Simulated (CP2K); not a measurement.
Runs of CP2K 2026.2 on W. The structure is cubic, space group Im-3m (No. 229). Conventional cell: a = 3.165 Å, b = 3.165 Å, c = 3.165 Å, α = 90.00°, β = 90.00°, γ = 90.00°. W (site symmetry m-3m) is surrounded by 8 W at 2.74 Å. 

```csv
level,gap on the mesh (eV),pressure (GPa),relaxed volume (Å³/atom)
PBEsol,none,0.0,(a)
PBE,none,0.0,16.01
revPBE,none,0.0,16.11
LDA,none,0.0,15.49
```

Alike in all rows: task relaxation of cell and atoms; potentials or basis POTENTIAL_UZH W GTH-PBE-q14; TZVP-MOLOPT-PBE-GTH basis; no spin polarisation; cell relaxed; k mesh 9 × 9 × 9; smearing fermi-dirac 0.05 eV.

**Question.** Fill in the values left out.

**Answer.** (a) 15.65.

Caveats: the basis of atomic orbitals isn't converged, which shifts pressures, moduli and gaps; the run breaks the cell's symmetry a little; the potentials were made for another functional, which shifts forces and pressure (some runs).

A k mesh can miss the band edges, and the runs leave out spin-orbit coupling on W.

A gap of «none» marks a metal or a gap under the smearing width.

Wall time of the runs: revPBE cell relaxation, 5.2 min; PBEsol cell relaxation, 5.7 min; PBE cell relaxation, 6.1 min; LDA cell relaxation, 6.8 min. They ran on one thread of Intel Xeon Platinum 8488C (Sapphire Rapids). This isn't a like-for-like benchmark. The hosts were shared, so the times are rough.
